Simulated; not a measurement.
Runs of the program on KBr. Symmetry: Fm-3m, No. 225, cubic system. Conventional cell: a = 6.600 Å, b = 6.600 Å, c = 6.600 Å, α = 90.00°, β = 90.00°, γ = 90.00°. Around Br (site symmetry m-3m) lie 6 K at 3.30 Å. Around K (site symmetry m-3m) lie 6 Br at 3.30 Å.

```tsv
level	gap on the mesh (eV)	pressure (GPa)	relaxed volume (Å³/atom)
PBEsol	4.34	0.0	35.11
LDA	4.32	0.0	(b)
RPBE	4.40	0.0	(a)
revPBE	4.40	0.0	40.94
```

Alike in all rows: task relaxation of cell and atoms; potentials or basis built-in PAW; no spin polarisation; cell relaxed; k mesh 7 × 7 × 7; cutoff (eV) 420; smearing fermi-dirac 0.05 eV.

Problem. Estimate the missing entries.

Solution. (a) 41.43; (b) 32.39.

Caveats: odd divisions of the mesh miss points on the zone boundary, where band edges often lie, so the gap on the mesh can be too wide; the plane-wave basis is chosen anew once the cell has moved, so the energies of steps on either side of that aren't comparable; the PAW data sets come from PBE, with cores solved anew for the run's functional, which leaves a small shift of forces and pressure; the volume moved by over 15 % (some runs).

A k mesh can miss the band edges, and the runs leave out spin-orbit coupling on Br.

Runs at the PBE level aren't shown here.

Wall times with 2 atoms in the input: PBEsol cell relaxation, 1.5 s; LDA cell relaxation, 1.7 s; revPBE cell relaxation, 2 s; RPBE cell relaxation, 2.1 s. They ran on 2 threads of Intel Xeon 6975P-C (Granite Rapids). This isn't a like-for-like benchmark. The hosts were shared with other jobs. The program was a development build.
